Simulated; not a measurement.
A run of the program:

input.yaml

```yaml
crystal:
  lattice:
    - [-1.43585, 2.3741, 2.7428]
    - [1.43585, -2.3741, 2.7428]
    - [1.43585, 2.3741, -2.7428]
  atoms:
    - { symbol: Cr, position: [0.0, 0.0, 0.0], spin: 4.5 }
    - { symbol: B, position: [0.5374, 0.3441, 0.1933] }
    - { symbol: B, position: [0.4626, 0.6559, 0.8067] }
    - { symbol: B, position: [0.8492, 0.6559, 0.1933] }
    - { symbol: B, position: [0.1508, 0.3441, 0.8067] }
hamiltonian:
  xc: pbesol
  pseudopotentials: { kind: paw }
magnetization:
  spin_polarized: true
  initial_magnetization: 4.5
  spin_locking: { lock_magnetization: hard }
kpoints:
  mp_grid: { grid: [9, 9, 9] }
scf:
  occupations: { method: fermi_dirac, width: 0.05 }
  lower_state_search: "off"
output:
  forces: true
  stress: true
  eigenvalues: true
```

Potentials or basis: built-in PAW.

Launch:

```console
$ dft run input.yaml --threads 2 --pin off --max-ram 5632MiB --backend cpu --events-out ev --progress --plain --runs-dir out
```

Hardware: 2 threads of Intel(R) Xeon(R) Processor @ 2.50GHz (Skylake/Cascade Lake), on a shared host.

Problem. How long does it take, and how much memory?

Solution. Run time: 21 s on 2 threads of Intel(R) Xeon(R) Processor @ 2.50GHz (Skylake/Cascade Lake), with other jobs on the host, peak memory 0.45 GiB. Counts: scf iterations 11, plane waves 747, k points 125, bands 21.
